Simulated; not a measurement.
**Co₃Si: an elastic constant from a strain scan**

Theory: DFT PBEsol, scalar-relativistic, plane waves, PAW. The runs took a 420 eV cutoff, a Γ-centred 12×12×10 mesh and Gaussian smearing (0.15 eV). No spin polarisation. A magnetic state may lie lower. Energies are free energies at this smearing, counted from the undisturbed cell; pressure is positive in compression.

The starting cell (relaxed at this level; with this scan's settings it stands at 0.1 GPa; it needn't be the usual structure):

```
Co Si
1.0
     4.88913    0.00000    0.00000
    -2.44457    4.23411    0.00000
     0.00000    0.00000    3.90407
Co Si
6 2
Cartesian
  0.0000 1.4093 2.9281
  1.2241 3.5295 2.9281
  -1.2241 3.5295 2.9281
  2.4446 2.8248 0.9760
  1.2205 0.7046 0.9760
  3.6687 0.7046 0.9760
  2.4446 1.4114 2.9281
  0.0000 2.8227 0.9760
```

The cell is strained by ε times the Voigt pattern (0, 0, 0, 1, 0, 0) (xx, yy, zz, yz, xz, xy; engineering shear) with fractional coordinates fixed. The cell holds 8 atoms in V0 = 80.82 Å³. The stress column is τ = (1/V0) dE/dε, got from the stress tensor σ (compression positive) at each point as −det(1 + εP) σ : P(1 + εP)⁻¹, with P the pattern as a tensor.

| ε | ΔE (meV/atom) | τ (GPa) |
| --- | --- | --- |
| -0.0350 | 3.785 | -3.432 |
| -0.0300 | 2.780 | -2.941 |
| -0.0250 | 1.930 | -2.451 |
| -0.0200 | 1.234 | -1.960 |
| -0.0150 | 0.694 | -1.470 |
| -0.0100 | 0.308 | -0.980 |
| -0.0050 | 0.076 | -0.490 |
| 0.0000 | 0.000 | 0.000 |
| 0.0050 | 0.076 | 0.490 |
| 0.0100 | 0.308 | 0.980 |
| 0.0150 | 0.694 | 1.470 |
| 0.0200 | 1.234 | 1.960 |
| 0.0250 | 1.930 | 2.451 |
| 0.0300 | 2.780 | 2.941 |
| 0.0350 | 3.785 | 3.432 |
| 0.0400 | ? | ? |

Task: Which combination of elastic constants does this scan measure, and how large is it?

Result: For small ε, τ = τ0 + Kε with K = pᵀCp, which for this pattern is C44 in the Cartesian frame shown. The parabola through τ at ε = -0.0050, 0 and 0.0050 has slope K = 98 GPa at zero. The energies per cell, E = NΔE, of the wider pair ε = ±0.0300 give K = 2[E(ε₊)/ε₊ − E(ε₋)/ε₋]/[(ε₊ − ε₋)V0] = 98 GPa, in agreement. These are clamped-ion values.

Task: Predict the withheld row at ε = 0.0400 from the harmonic law, and compare.

Result: ΔE = V0(τ0 ε + Kε²/2)/N = 4.943 meV/atom and τ = 3.92 GPa. The calculation gives 4.944 meV/atom and 3.92 GPa, a miss of 0.01 meV/atom at most, so the harmonic law still holds here.

Forces appear on the atoms along this scan, and letting them relax would lower the energy and soften the response. In a metal these slopes depend on the k mesh and the smearing.

Cost: 9 runs of about 4.9 core-minutes in all, on AMD EPYC 9R45 (Zen 5) (shared hosts).